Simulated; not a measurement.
# AlNi: superlattices

Aim: for AlNi, find the formation energy and gap of short-period superlattices.

Computed with an electronic-structure code (DFT PBE, scalar-relativistic, plane waves, PAW, unless a step's input says otherwise).

## Step 1: Starting point

It takes space group Pm-3m (No. 221, cubic). Conventional cell: a = 2.893 Å, b = 2.893 Å, c = 2.893 Å, α = 90.00°, β = 90.00°, γ = 90.00°. Al (site symmetry m-3m) has 8 Ni at 2.51 Å as nearest neighbours. Around Ni (site symmetry m-3m) lie 8 Al at 2.51 Å.

As a file:

```cif
data_structure
_symmetry_space_group_name_H-M 'Pm-3m'
_symmetry_Int_Tables_number 221
_cell_length_a 2.8931
_cell_length_b 2.8931
_cell_length_c 2.8931
_cell_angle_alpha 90.000
_cell_angle_beta 90.000
_cell_angle_gamma 90.000
_cell_volume 24.21
loop_
_atom_site_label
_atom_site_type_symbol
_atom_site_symmetry_multiplicity
_atom_site_Wyckoff_symbol
_atom_site_fract_x
_atom_site_fract_y
_atom_site_fract_z
_atom_site_occupancy
Al1 Al 1 a 0.00000 0.00000 0.00000 1
Ni1 Ni 1 b 0.50000 0.50000 0.50000 1
```

It is the result of an earlier relaxation at this level (volume 12.11 Å³/atom; gap on the mesh: none (metal)).

## Step 2: Building the 1/5 superlattice along [110]

m/n counts planes of the exchanged element. Cell and atoms relax; the formation energy counts from both relaxed end members (-3189.2644 eV an atom, and -4811.7236 eV an atom for GaNi).

The cell holds 1 Al, 5 Ga, 6 Ni: a = 2.914 Å, b = 4.121 Å, c = 12.362 Å, α = 90.00°, β = 90.00°, γ = 90.00°.

## Step 3: Relaxing it

input.yaml

```yaml
crystal:
  lattice:
    - [2.9136803276, 0.0, 0.0]
    - [0.0, 4.1205662357, 0.0]
    - [0.0, 0.0, 12.3616987072]
  atoms:
    - { symbol: Al, position: [0.0, 0.0, 0.0] }
    - { symbol: Ga, position: [0.0, 0.5, 0.1666666667] }
    - { symbol: Ni, position: [0.5, 0.5, 0.3333333333] }
    - { symbol: Ni, position: [0.5, 1.0, 0.1666666667] }
    - { symbol: Ga, position: [0.0, 1.0, 0.3333333333] }
    - { symbol: Ga, position: [0.0, 0.5, 0.5] }
    - { symbol: Ni, position: [0.5, 0.5, 0.6666666667] }
    - { symbol: Ni, position: [0.5, 1.0, 0.5] }
    - { symbol: Ga, position: [0.0, 1.0, 0.6666666667] }
    - { symbol: Ga, position: [0.0, 0.5, 0.8333333333] }
    - { symbol: Ni, position: [0.5, 0.5, 1.0] }
    - { symbol: Ni, position: [0.5, 1.0, 0.8333333333] }
basis:
  ecutwfc: 420
kpoints:
  mp_grid: { grid: [12, 10, 4] }
hamiltonian:
  xc: pbe
scf:
  occupations: { method: gaussian, width: 0.1 }
output:
  forces: true
  stress: true
  eigenvalues: true
  populations: true
relax:
  adjacent_minimum: "off"
  f_tol: 0.01
  max_steps: 45
  cell: { stress_tol: 0.05 }
```

Launch:

```console
$ dft run input.yaml --threads 2 --pin off --max-ram 5120MiB --backend cpu --events-out ev --progress --plain --runs-dir out
```

Output (excerpt; [...] marks lines left out):

```text
Warning: RAYON_NUM_THREADS=2 ignored (pool sized by the plan → 2); use --threads N
[...]
Pseudopotentials: kind: paw
Pseudopotential: Al, paw, valence charge 3, recommended cutoff 420 eV (normal), Al.paw
Pseudopotential: Ga, paw, valence charge 13, recommended cutoff 420 eV (normal), Ga.paw
Pseudopotential: Ni, paw, valence charge 18, recommended cutoff 420 eV (normal), Ni.paw
Functional definition: PBE
[...]
Crystal: 12 atoms, lattice volume = 148.415 Å³
Basis set: ecut = 420 eV, 2885 PW (Γ), exchange–correlation on 40×60×180 points (8 copies of the dense FFT grid, shifted against one another)
Bands: 106, of which v1, the nominal top of the filled ones, is band 88 counted from 1 (87 counted from 0)
Symmetry: 8 space group operations
Space group: Pmmm (ITA 47), of the structure as read, at distance tolerance 5.3e-5 Å
k-points: 126 of 480
[...]
SCF iter   1: F=—  HF=-54495.784191 eV  |F-HF|=—  |Δ(HF+E_count)|=         —  Δρ=4.34e-3  dr2=1.01e-1  ethr=1.77e-3  ⟨swp⟩=5.5  Hψ=46407  notcnv=0  defer=307
[...]
relax step   1: F+E_penalty+E_count = -54495.78105792 eV  Δ(F+E_penalty+E_count) = +0.000e0 eV  max|allowed force component| = 1.948e-1 eV/Å  Δτ_max = 0.0000 Å  P = +0.004 GPa  Ω = 148.415 Å³  (9 SCF iters, dr2 threshold 1.00e-7 eV, accepted)
[...]
relax step   4: F+E_penalty+E_count = -54495.78815392 eV  Δ(F+E_penalty+E_count) = -1.012e-4 eV  max|allowed force component| = 7.142e-3 eV/Å  Δτ_max = 0.0005 Å  P = -0.047 GPa  Ω = 148.467 Å³  energy of the carried Pulay correction = -2.663e-5 eV  (6 SCF iters, dr2 threshold 3.52e-8 eV, accepted)
[...]
relax step   5: F+E_penalty+E_count = -54495.78829656 eV  Δ(F+E_penalty+E_count) = -1.426e-4 eV  max|allowed force component| = 2.339e-3 eV/Å  Δτ_max = 0.0014 Å  P = +0.022 GPa  Ω = 148.399 Å³  energy of the carried Pulay correction = +8.179e-6 eV  (6 SCF iters, dr2 threshold 2.06e-8 eV, accepted)
[...]
SCF iter   2: F=—  HF=-54495.788264 eV  |F-HF|=—  |Δ(HF+E_count)|=   2.10e-5  Δρ=4.44e-5  dr2=7.19e-8  ethr=1.49e-10  ⟨swp⟩=2.1  Hψ=24473  notcnv=0
```

## Step 4: More of the same log: superlattice of 1 and 5 planes along [1 1 0]

The log, continued:

```text
SCF iter   3: F=—  HF=-54495.788270 eV  |F-HF|=—  |Δ(HF+E_count)|=   6.34e-6  Δρ=2.12e-6  dr2=2.30e-9  ethr=4.09e-11  ⟨swp⟩=2.5  Hψ=19916  notcnv=0
SCF iter   4: F=—  HF=-54495.788270 eV  |F-HF|=—  |Δ(HF+E_count)|=   5.47e-9  Δρ=5.40e-7  dr2=4.82e-10  ethr=1.31e-12  ⟨swp⟩=2.0  Hψ=21630  notcnv=0
SCF iter   5: F=—  HF=-54495.788270 eV  |F-HF|=—  |Δ(HF+E_count)|=    0.00e0  Δρ=2.70e-7  dr2=2.18e-10  ethr=1.00e-12  ⟨swp⟩=1.0  Hψ=13357  notcnv=0
iter 6 did not close the SCF: its close was put off for the readings that it lacked (scf_convergence_deferred on its scf_iter line)
SCF iter   6: F=-54495.788270 eV  HF=-54495.788270 eV  |F-HF|=8.73e-11  |Δ(HF+E_count)|=  2.18e-11  Δρ=1.92e-7  dr2=6.99e-11  ethr=1.00e-12  ⟨swp⟩=1.0  Hψ=13356  notcnv=0
iter 7 did not close the SCF: its close was put off for the readings that it lacked (scf_convergence_deferred on its scf_iter line)
SCF iter   7: F=-54495.788270 eV  HF=-54495.788270 eV  |F-HF|=2.18e-11  |Δ(HF+E_count)|=  1.46e-11  Δρ=4.07e-8  dr2=7.25e-12  ethr=1.00e-12  ⟨swp⟩=1.0  Hψ=13356  notcnv=0
iter 8 did not close the SCF: its close was put off for the readings that it lacked (scf_convergence_deferred on its scf_iter line)
SCF iter   8: F=-54495.788270 eV  HF=-54495.788270 eV  |F-HF|=2.91e-11  |Δ(HF+E_count)|=  1.46e-11  Δρ=1.67e-8  dr2=4.88e-13  ethr=1.00e-12  ⟨swp⟩=1.0  Hψ=13356  notcnv=0
iter 9 did not close the SCF: its close was put off for the readings that it lacked (scf_convergence_deferred on its scf_iter line)
SCF iter   9: F=-54495.788270 eV  HF=-54495.788270 eV  |F-HF|=1.46e-11  |Δ(HF+E_count)|=  1.46e-11  Δρ=8.22e-9  dr2=6.98e-14  ethr=1.00e-12  ⟨swp⟩=1.0  Hψ=13356  notcnv=0
SCF iter  10: F=-54495.788270 eV  HF=-54495.788270 eV  |F-HF|=1.46e-11  |Δ(HF+E_count)|=  7.28e-12  Δρ=3.54e-9  dr2=1.51e-14  ethr=1.00e-12  ⟨swp⟩=2.1  Hψ=33121  notcnv=0
SCF 6 converged in 10 iterations: F = -54495.788270 eV  dr2 = 1.51e-14
relax step   6: F+E_penalty+E_count = -54495.78827010 eV  Δ(F+E_penalty+E_count) = +2.646e-5 eV  max|allowed force component| = 2.336e-3 eV/Å  Δτ_max = 0.0000 Å  P = +0.022 GPa  Ω = 148.399 Å³  stress off target by 2.97e-2 GPa  SCF on the basis re-selected at this cell (its energy is not comparable with the rows above)  (10 SCF iters)
basis re-selected at this cell: Δ(F+E_penalty+E_count) = +2.646e-5 eV, ΔP = +0.000 GPa vs the last step (what re-selecting the basis moved, of the pressure what is left beyond the Pulay correction that the steps carried, after the strain that the cell walked since its last selection, with what the two solves' SCF thresholds leave and, on support functions, any second-order correction that the steps lacked; it is no measure of the basis error at this ecutwfc). This SCF's stress stands 2.97e-2 GPa from its target on what of the cell is left free (relax.cell.stress_tol is 5.00e-2 GPa) and its largest allowed force component is 2.34e-3 eV/Å (relax.f_tol is 1.00e-2 eV/Å): within both
SCF converged after 10 iterations
Free energy (F): -54495.788270 eV
Harris-Foulkes:  -54495.788270 eV  (|F-HF|=1.46e-11)
Internal energy: -54495.760722 eV  (E = F + TS)
E sigma→0 (E₀):  -54495.774496 eV
Entropy (-TS):   -0.027548 eV (-2.296 meV/atom)
Fermi energy:    15.698480 eV
--- Per-component energies (eV) ---
  E_band       = -1759.871477
  E_kinetic    = 2321.683510
  E_local      = -31834.436882  (includes V_loc(G=0)·N_el)
  E_nonlocal   = 5979.324044
  E_hartree    = 14016.110235
  E_xc         = -897.902495
  E_vxc        = -981.082055  (∫ρ·V_xc dr)
  E_paw        = -20225.915329  (= ΣΔE_a)
  E_vpaw       = -5277.582656  (= ΣTr[D̂ρ^β])
  E_aug_tail   = 0.002099  (compensation charges beyond the density's cutoff)
  E_ewald      = -23854.625903
  E_smearing   = -0.027548  (= −TS)
  E_closure    = -0.000000  (closes the sum)
  Σ components = -54495.788270   (vs F -54495.788270, Δ=0.00e0)
--- Forces (eV/Å), atoms counted from 1 ---
  atom   1  Al    -0.00000000     0.00000000     0.00000000
  atom   2  Ga     0.00000000     0.00000000     0.00011997
  atom   3  Ni     0.00000000     0.00000000    -0.00233560
  atom   4  Ni     0.00000000     0.00000000     0.00161243
  atom   5  Ga     0.00000000     0.00000000    -0.00091822
  atom   6  Ga     0.00000000     0.00000000     0.00000000
  atom   7  Ni     0.00000000     0.00000000     0.00233560
  atom   8  Ni     0.00000000     0.00000000     0.00000000
  atom   9  Ga     0.00000000     0.00000000     0.00091822
  atom  10  Ga     0.00000000     0.00000000    -0.00011997
  atom  11  Ni     0.00000000     0.00000000     0.00000000
  atom  12  Ni     0.00000000     0.00000000    -0.00161243
  max |Σ_I F_I| component: 2.17e-19 eV/Å
--- Stress (GPa, compression-positive) ---
        0.014314       0.000000       0.000000
        0.000000       0.029704       0.000000
        0.000000       0.000000       0.021923
  P = ⅓ Tr σ = 0.0220 GPa (0.220 kbar)
--- Band table (eV; the first three rows and the last of 126) ---
  k-point 0: bands = ["-87.5335", "-87.4803", "-87.4803", "-87.4668", "-87.4471", "-87.4471", "-47.9523", "-47.9500", "-47.9474", "-47.9059", "-47.9047", "-47.8987", "-47.8987", "-47.8947", "-47.8909", "-47.8909", "-47.8871", "-47.8819", "-47.8789", "-47.8766", "-47.8623", "-47.8605", "-47.8580", "-47.8579", "0.4875", "0.4966", "0.5050", "0.5336", "0.5755", "0.5914", "0.5924", "0.6147", "0.6162", "0.6763", "0.6821", "0.6858", "0.7137", "0.7143", "0.7220", "0.7480", "0.7534", "0.7560", "0.7720", "0.7846", "0.7875", "0.7887", "0.7936", "0.8198", "0.8942", "3.8403", "4.7744", "5.0013", "7.5872", "7.8723", "9.9498", "11.9445", "12.0481", "12.5836", "12.5865", "12.5951", "12.7498", "12.7522", "12.7949", "12.8666", "12.8798", "12.8992", "12.9000", "12.9195", "13.5086", "13.5499", "13.7685", "13.8137", "13.8178", "13.8556", "13.8645", "13.9105", "13.9801", "13.9978", "14.0247", "14.0381", "14.1839", "14.2309", "14.3173", "14.3200", "14.3359", "14.7869", "15.5779", "15.6338", "17.1735", "17.6212", "17.6408", "17.8865", "18.0208", "18.2222", "18.7496", "18.8002", "20.3538", "20.7421", "20.7439", "21.7831", "21.8703", "21.9180", "22.1840", "24.9828", "25.0038", "25.2555"]
  k-point 1: bands = ["-87.5335", "-87.4803", "-87.4803", "-87.4668", "-87.4471", "-87.4471", "-47.9523", "-47.9500", "-47.9474", "-47.9059", "-47.9047", "-47.8991", "-47.8981", "-47.8948", "-47.8909", "-47.8909", "-47.8871", "-47.8819", "-47.8789", "-47.8766", "-47.8623", "-47.8605", "-47.8580", "-47.8579", "0.4878", "0.4964", "0.5057", "0.5327", "0.5767", "0.5892", "0.5933", "0.6117", "0.6180", "0.6809", "0.6822", "0.6860", "0.7121", "0.7143", "0.7214", "0.7475", "0.7481", "0.7568", "0.7753", "0.7843", "0.7877", "0.7879", "0.7940", "0.8214", "0.8935", "3.8962", "4.4455", "5.4523", "6.8934", "8.5742", "9.8145", "11.8181", "12.2064", "12.2628", "12.5658", "12.6294", "12.7170", "12.7246", "12.8120", "12.8565", "12.8757", "12.9005", "12.9203", "13.1727", "13.4984", "13.5424", "13.6527", "13.7743", "13.8188", "13.8682", "13.9082", "13.9362", "13.9652", "14.0373", "14.0511", "14.1174", "14.1532", "14.2553", "14.2916", "14.3029", "14.3137", "14.8355", "15.2390", "16.0836", "17.2982", "17.3531", "17.5583", "17.7551", "18.0818", "18.3845", "18.9400", "19.3296", "20.3467", "20.4557", "20.4580", "20.5585", "21.2333", "22.5795", "23.7846", "24.2583", "25.1068", "25.8785"]
  k-point 2: bands = ["-87.5335", "-87.4803", "-87.4803", "-87.4668", "-87.4471", "-87.4471", "-47.9523", "-47.9500", "-47.9474", "-47.9059", "-47.9047", "-47.8993", "-47.8979", "-47.8949", "-47.8909", "-47.8909", "-47.8871", "-47.8819", "-47.8789", "-47.8766", "-47.8623", "-47.8605", "-47.8580", "-47.8579", "0.4881", "0.4962", "0.5064", "0.5318", "0.5780", "0.5871", "0.5942", "0.6098", "0.6188", "0.6822", "0.6859", "0.6862", "0.7105", "0.7142", "0.7208", "0.7421", "0.7482", "0.7575", "0.7777", "0.7840", "0.7872", "0.7879", "0.7944", "0.8230", "0.8929", "3.9997", "4.2211", "5.9990", "6.2512", "9.1659", "9.4892", "11.7864", "11.9577", "12.4950", "12.5575", "12.5745", "12.6683", "12.6856", "12.8242", "12.8350", "12.8709", "12.9016", "12.9226", "13.3508", "13.4609", "13.5560", "13.5589", "13.7815", "13.8198", "13.8756", "13.8977", "13.9073", "13.9556", "14.0849", "14.1176", "14.1836", "14.1928", "14.2189", "14.2404", "14.2768", "14.3028", "14.9758", "14.9930", "16.6125", "16.7289", "17.3882", "17.5227", "17.9626", "17.9835", "18.9761", "19.0872", "19.6219", "19.9082", "19.9227", "20.0130", "20.7081", "20.8095", "23.2880", "23.5053", "24.8085", "25.8355", "25.9723"]
  k-point 125: bands = ["-87.5325", "-87.4792", "-87.4792", "-87.4657", "-87.4460", "-87.4460", "-47.9654", "-47.9515", "-47.9486", "-47.9089", "-47.9089", "-47.9049", "-47.9038", "-47.8998", "-47.8970", "-47.8962", "-47.8930", "-47.8886", "-47.8776", "-47.8760", "-47.8760", "-47.8727", "-47.8603", "-47.8587", "0.4994", "0.4997", "0.5539", "0.5648", "0.6089", "0.6173", "0.6199", "0.6312", "0.6676", "0.6690", "0.6703", "0.6709", "0.6755", "0.6794", "0.6795", "0.6826", "0.7082", "0.7270", "0.7284", "0.7311", "0.8472", "0.8631", "0.8944", "0.8998", "0.9171", "9.2167", "9.2454", "9.2494", "9.4836", "9.6375", "10.3168", "11.0482", "11.1326", "11.1774", "11.2561", "12.4854", "12.4881", "12.5146", "12.5367", "12.5966", "12.6200", "12.6460", "12.6657", "12.8174", "12.8201", "13.4426", "13.4714", "13.5268", "13.5457", "13.8573", "13.8926", "13.9103", "13.9609", "14.0376", "14.0770", "14.1111", "14.1155", "14.3905", "14.5085", "14.5140", "14.5279", "14.7593", "14.7633", "15.0464", "15.1028", "15.1225", "15.1284", "17.0340", "17.2341", "17.6867", "17.7218", "18.3575", "18.4501", "18.4971", "19.1982", "19.5566", "19.7867", "20.0027", "20.0478", "22.8149", "23.1770", "23.2484"]
--- Relaxed structure (5 steps of the walk, 5 accepted, 1 SCFs on fresh bases) ---
  F+E_penalty+E_count = -54495.78827010 eV   max|allowed force component| = 2.336e-3 eV/Å   (the final SCF, on the basis selected at the relaxed cell)
  cell:  # Å, volume = 148.3987 Å³
    - [2.9350154670923225, 0.0, 0.0]
    - [0.0, 4.102255613778189, 0.0]
    - [0.0, 0.0, 12.325283043977752]
  atoms:
    - { symbol: Al, position: [2.650867864480198e-34, 6.329300353016486e-36, 2.411930629403342e-20] }
    - { symbol: Ga, position: [-7.904405995904592e-34, 0.5, 0.16439595540405882] }
    - { symbol: Ni, position: [0.5, 0.5, 0.3321146480331519] }
    - { symbol: Ni, position: [0.5, 1.0, 0.16583086415890774] }
    - { symbol: Ga, position: [-7.925062109134308e-34, 1.0, 0.3331142051206238] }
    - { symbol: Ga, position: [-7.925062109134308e-34, 0.5, 0.5] }
    - { symbol: Ni, position: [0.5, 0.5, 0.6678853519668482] }
    - { symbol: Ni, position: [0.5, 1.0, 0.5] }
    - { symbol: Ga, position: [-7.925062109134308e-34, 1.0, 0.666885794879376] }
    - { symbol: Ga, position: [-7.904405995904592e-34, 0.5, 0.8356040445959413] }
    - { symbol: Ni, position: [0.5, 0.5, 1.0] }
    - { symbol: Ni, position: [0.5, 1.0, 0.8341691358410922] }
--- Löwdin populations: 12 sites ---
  site symbol       q [e]
     0     Al      3.2130
     1     Ga     13.5122
     2     Ni     17.4034
     3     Ni     17.4322
     4     Ga     13.4696
     5     Ga     13.4640
     6     Ni     17.4034
     7     Ni     17.4010
     8     Ga     13.4696
     9     Ga     13.5122
    10     Ni     17.4578
    11     Ni     17.4322
  spilling = 0.004712 (of n_electrons = 176.000000)
```

Run time: 6.9 min. Hardware: 2 threads of Intel Xeon Platinum 8375C at 2.90GHz (Ice Lake), shared host; peak memory 1.6 GiB.

Step by step:

```tsv
step	energy from step 1 (eV/cell)	largest force component (eV/Å)	pressure (GPa)	volume (Å³)
1	0.0000	0.1948	0.00	148.41
2	-0.0049	0.0971	0.00	148.42
3	-0.0070	0.0085	0.03	148.40
4	-0.0071	0.0071	-0.05	148.47
5	-0.0072	0.0023	0.02	148.40
6	-0.0072	0.0023	0.02	148.40
```

Step 1 is the start. Step 6 repeats the geometry before on a plane-wave basis chosen anew for that cell, so the energy can jump there without any move; such jumps are left out of the energy gained.

| input's cell | before | after | change |
| --- | --- | --- | --- |
| a (Å) | 2.914 | 2.935 | +0.7 % |
| b (Å) | 4.121 | 4.102 | -0.4 % |
| c (Å) | 12.362 | 12.325 | -0.3 % |
| volume (Å³/atom) | 12.37 | 12.37 | -0.0 % |

The largest move, 0.03 Å, apart from the change of the cell, is shared by several atoms, Ga10 among them.

By site:

```tsv
atom	Löwdin electrons
Al1	3.21
Ga2	13.51
Ni3	17.40
Ni4	17.43
Ga5	13.47
Ga6	13.46
Ni7	17.40
Ni8	17.40
Ga9	13.47
Ga10	13.51
Ni11	17.46
Ni12	17.43
```

The Löwdin counts miss 0.83 of the 176 electrons, which the atomic orbitals do not span, so they are no charges.

From the relaxation run:

```
formation energy (meV/atom) : -0.8
volume (Å³/atom)            : 12.37
gap on the mesh (eV)        : 0
```

## Step 5: What came out

| quantity | value |
| --- | --- |
| 3/3 superlattice along [110] (run before this session) | formation energy -1.2 meV/atom; volume 12.26 Å³/atom; gap on the mesh 0 eV |
| 1/1 superlattice along [001] (run before this session) | formation energy -3.2 meV/atom; volume 12.25 Å³/atom; gap on the mesh 0 eV |
| 2/2 superlattice along [001] (run before this session) | formation energy -2.1 meV/atom; volume 12.26 Å³/atom; gap on the mesh 0 eV |
| 1/5 superlattice along [110] | formation energy -0.8 meV/atom; volume 12.37 Å³/atom; gap on the mesh 0 eV |

What this shows: By formation energy the 1/1 superlattice along [001] comes lowest, at -3.2 meV/atom, and the 1/5 superlattice along [110] highest, at -0.8 meV/atom. Each relaxation kept the symmetry of its start. Spin polarisation was off, and a magnetic state may lie lower.
